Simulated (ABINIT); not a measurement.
Write an ASE script for ABINIT 10.8.3 (patched build) that does the following.

```
Task                                            : equation of state
Functional                                      : RPBE
Dispersion                                      : D3
Potentials or basis                             : JTH PAW PBE v2.0
Cutoff                                          : 408 eV
k mesh                                          : 11 × 11 × 11
Occupations                                     : fermi-dirac, width 0.05 eV
Spin                                            : no spin polarisation
Dispersion computed by                          : simple-dftd3 1.7.0
Fine-grid cutoff                                : 816.342 eV
Exchange and correlation inside the PAW spheres : full angular mesh (pawxcdev 0, this build's default; the released program takes 1)
```

Crystal: Ti.

```
Ti
1.0
    -1.64100    1.64100    1.64100
     1.64100   -1.64100    1.64100
     1.64100    1.64100   -1.64100
Ti
1
Direct
  0.00000 0.00000 0.00000
```

This isn't the form of Ti at room conditions, which is hcp.

These files were run (other wordings do the same):

run.py

```python
import json, os
import numpy as np
from ase.eos import EquationOfState
from ase.units import GPa
from ase.calculators.mixing import SumCalculator
from dftd3.ase import DFTD3
from ase.calculators.abinit import Abinit, AbinitProfile
from ase import Atoms

atoms = Atoms(['Ti'],
              cell=[[-1.641, 1.641, 1.641], [1.641, -1.641, 1.641], [1.641, 1.641, -1.641]],
              scaled_positions=[[0.0, 0.0, 0.0]],
              pbc=True)

profile = AbinitProfile(command='abinit', pp_paths=[os.path.abspath('pseudos')])
params = dict(
    pps='pawxml', xc='PBE',
    ecut=408.1708,
    pawecutdg=816.3416,
    kptopt=1,
    ngkpt=[11, 11, 11],
    nshiftk=1,
    shiftk=[0.0, 0.0, 0.0],
    ixc=15,
    nband=10,
    occopt=3,
    tsmear=0.05,
    nstep=100,
    tolvrs=1e-09,
    prtwf=0,
    prtden=0,
)

cell0 = atoms.cell.copy()
volumes, energies = [], []
for i, x in enumerate([0.94, 0.96, 0.98, 1.0, 1.02, 1.04, 1.06]):
    atoms.set_cell(cell0 * x ** (1 / 3), scale_atoms=True)
    atoms.calc = SumCalculator([Abinit(profile=profile, directory=f'v{i}', **params), DFTD3(method='rpbe', damping='d3zero')])
    volumes.append(atoms.get_volume() / len(atoms))
    dft, disp = atoms.calc.mixer.calcs
    energies.append((dft.get_property('free_energy', atoms) + disp.get_property('energy', atoms)) / len(atoms))
    print(f'{x:5.2f} {volumes[-1]:10.5f} A^3/atom {energies[-1]:14.6f} eV/atom', flush=True)
    json.dump(dict(volumes=volumes, energies=energies), open('results.json', 'w'))
v0, e0, b0 = EquationOfState(volumes, energies, eos='sjeos').fit()
print(f'V0 {v0:.4f} A^3/atom  E0 {e0:.6f} eV/atom  B0 {b0 / GPa:.2f} GPa')
```

Potentials or basis: JTH PAW PBE v2.0.

Launch:

```console
$ python run.py
```

Results of the run:

```
Equilibrium volume : 16.63 Å³/atom (rough: see the caveat)
Bulk modulus       : 96 GPa (rough)
```

Caveat: pressures at fixed basis lie under the slope of the energies; the fit is doubtful: noisy points or a state that changes with volume; the minimum lies near or beyond the end of the volumes run; the log and the count of SCF iterations are those of the last ABINIT call alone; the PAW data sets were made with another functional, which shifts forces and pressure a little.

Run time: 66 s on 1 thread of Arm Neoverse N1, with other jobs on the host, peak memory 0.11 GiB.
